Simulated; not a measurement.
Debugging an equation of state with a fit of In, space group I4/mmm (unnamed code's Python interface).

Script `eos_in.py`:
```python
"""Energy against volume for In, with a fit."""

import dft
import numpy as np

XC = "pbe"
KMESH = (10, 10, 10)

VECTORS = np.array([
    [-1.62547, 1.62547, 2.4737],
    [1.62547, -1.62547, 2.4737],
    [1.62547, 1.62547, -2.4737],
])
SITES = [
    ("In", [0.0, 0.0, 0.0]),
]


def crystal_on(cell):
    crystal = dft.Crystal(lattice=dft.Lattice.of(cell))
    for symbol, position in SITES:
        crystal = crystal.atom(symbol, position)
    return crystal

# scale the volume, keep shape and fractions
volumes, energies, pressures = [], [], []
for scale in np.linspace(0.95, 1.07, 5):
    cell = VECTORS * scale ** (1 / 3)
    base = (
        crystal_on(cell).calculation()
        .functional(XC)
        .basis(18 * dft.Ha)
        .kpoints(*KMESH)
        .stress()
    )
    rep = base.run(threads=1).report
    volumes.append(abs(np.linalg.det(cell)) / len(SITES))
    energies.append(rep["free_energy_ev"] / len(SITES))
    pressures.append(np.trace(rep["stress_gpa"]) / 3)
    print(f"V = {volumes[-1]:8.4f} A^3/atom  F = {energies[-1]:.5f} eV/atom  P = {pressures[-1]:8.3f} GPa")

# third-order Birch-Murnaghan: a cubic in V^(-2/3)
x = np.array(volumes) ** (-2 / 3)
poly = np.polynomial.Polynomial.fit(x, energies, 3).convert()
roots = poly.deriv().roots()
x0 = min((r.real for r in roots if abs(r.imag) < 1e-9 and poly.deriv(2)(r.real) > 0), key=lambda r: abs(r - x.mean()))
v0 = x0 ** -1.5
b0 = 4 / 9 * poly.deriv(2)(x0) * v0 ** (-7 / 3) * 160.21766
b1 = 4 + 2 / 3 * x0 * poly.deriv(3)(x0) / poly.deriv(2)(x0)
print(f"V0 = {v0:.4f} A^3/atom, B0 = {b0:.1f} GPa, dB/dP = {b1:.2f}")
```

`python eos_in.py` gives:
```text
Traceback (most recent call last):
  File "eos_in.py", line 36, in <module>
    rep = base.run(threads=1).report
          ~~~~~~~~^^^^^^^^^^^
  ...
dft.RefusalError: YAML parse error: `scf.occupations.method` is required: fixed only where the cell keeps a band gap throughout the run, explicit beside scf.occupations.values (under evaluate: without them), else a smearing such as fermi_dirac (scf.occupations.width is optional; its entry in the input reference gives the default)
```
(Library frames cut from the traceback.)

Find the fault and give the corrected script.

The fault: the occupations aren't stated. The change:

```diff
--- before
+++ after
@@ -32,2 +32,3 @@
         .basis(18 * dft.Ha)
+        .occupations(dft.OccupationsMethod.FERMI_DIRAC)
         .kpoints(*KMESH)
```

The mended script runs so:

```console
$ python eos_in.py
V =  24.8364 A^3/atom  F = -5597.82368 eV/atom  P =    4.668 GPa
V =  25.6207 A^3/atom  F = -5597.84230 eV/atom  P =    2.988 GPa
V =  26.4050 A^3/atom  F = -5597.85337 eV/atom  P =    1.577 GPa
V =  27.1893 A^3/atom  F = -5597.85811 eV/atom  P =    0.393 GPa
V =  27.9736 A^3/atom  F = -5597.85753 eV/atom  P =   -0.599 GPa
V0 = 27.4839 A^3/atom, B0 = 35.5 GPa, dB/dP = 5.13
```

Notes:
- Total energies depend on the potentials; only differences at equal settings carry meaning.
- Shape and fractional positions are held along the curve, so the bulk modulus is an upper value where they are free to relax, by a factor of two or more in layered or hydrogen-bonded cells.
- The mesh is modest for a metal, so energies can be off by several to tens of meV an atom and pressures by half a GPa or more; differences at equal mesh fare better.
- Pressure is positive in compression.
- The whole script took 11 s on 1 thread of Arm Neoverse V1, on a shared host, peak memory 0.38 GiB.

(Lines on the test bed's own set-up are left out of the output.)
